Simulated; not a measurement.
TlIO3:

```
Tl I O
1.0
     3.15079    1.81911    2.65543
    -3.15079    1.81911    2.65543
     0.00000   -3.63822    2.65543
Tl I O
1 1 3
Direct
  0.00875 0.00875 0.00875
  0.50187 0.50187 0.50187
  0.46190 0.46190 0.90329
  0.46190 0.90329 0.46190
  0.90329 0.46190 0.46190
```

The cell comes from a database or a generator and needn't be the stable form of this composition.

| Item | Value |
| --- | --- |
| Program | unnamed code |
| Task | single point |
| Functional | PBE |
| Potentials or basis | built-in PAW |
| Cutoff | 420 eV (not typed: the program's choice for these potentials) |
| k mesh | 6 × 6 × 6 |
| Occupations | fermi-dirac, width 0.05 eV |
| Spin | no spin polarisation |

On this cell: pressure 4.2 GPa; largest force 0.854 eV/Å; band gap on the k mesh 2.78 eV, direct.

The same run follows on a disturbed copy (atoms moved at random, drawn with an rms of 0.05 Å):

```xyz
5
Lattice="3.1508 1.8191 2.6554 -3.1508 1.8191 2.6554 0.0000 -3.6382 2.6554" Properties=species:S:1:pos:R:3 pbc="T T T"
Tl   -0.0056   -0.0425    0.0072
I     0.0332   -0.0218    3.9984
O    -0.0183   -1.6100    4.8388
O    -1.3914    0.8446    4.8821
O     1.3899    0.8482    4.7573
```

What changes?

The energy moves by +18.9 meV/atom; pressure 4.5 GPa; largest force 2.670 eV/Å; band gap on the k mesh 2.46 eV, direct.

Forces in eV/Å, atoms in the order of the input:
```
Tl   0.073 -0.027  0.026
I   -2.154  0.760 -1.382
O    0.163 -1.027  0.711
O    0.479 -0.348 -0.349
O    1.440  0.641  0.995
```

Stress tensor (GPa, compression positive):
```
 4.18  2.60  3.07
 2.60  5.37 -1.33
 3.07 -1.33  4.03
```

Caveats: spin-orbit coupling is left out, which as a rule narrows the gap of such compounds by several tenths of an eV.

A k mesh can miss the band edges.

Timing: of two timed runs behind this (PBE single point; inputs of 5 atoms), the shorter needed 5 s of wall time and the longer 11 s, on 2 threads of Intel Xeon at 2.7 GHz. Launch command: `dft run input.yaml --threads 2 --pin off --max-ram 5120MiB --backend cpu --events-out ev --progress --plain --runs-dir out`. The hosts were shared, so the times are rough. The program was a development build.
